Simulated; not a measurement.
# LaZn: a sweep of one setting

```
CELL_PARAMETERS angstrom
3.75000 0.00000 0.00000
0.00000 3.75000 0.00000
0.00000 0.00000 3.75000
ATOMIC_POSITIONS crystal
La 0.50000 0.50000 0.50000
Zn 0.00000 0.00000 0.00000
```

Atoms are numbered in the order listed.

The cell is COD entry 9008827, as deposited and not checked against the literature; nothing was relaxed.

Spin–orbit coupling is left out, though it moves levels of the heavy atoms by tenths of an eV or more.

The calculation used DFT, PBE, PAW with the program's default frozen-core files, scalar-relativistic.

Numerical set-up: a Γ-centred 9×9×9 k mesh, Fermi–Dirac smearing of 0.05 eV, cutoff 420 eV, no spin polarisation. One setting is then changed at a time.

```tsv
k mesh	free energy less the base's (meV/atom)	P (GPa)
9×9×9 (base)	0.0	?
4×4×4	?	-0.70
7×7×7	-5.2	0.71
13×13×13	-7.1	0.50
```

Task: Give the missing entry: row "4×4×4", column "free energy less the base's (meV/atom)".

Result: -50.8.

Task: Give the missing entry: row "9×9×9 (base)", column "P (GPa)".

Result: 0.65.

Time and hardware: 4 timed runs behind this (inputs of 2 atoms) took 4 to 20 s of wall time each, on one thread of Arm Neoverse V1 or Intel Xeon Platinum 8259CL (Skylake/Cascade Lake). The hosts were shared, so the times are rough. The program was a development build.
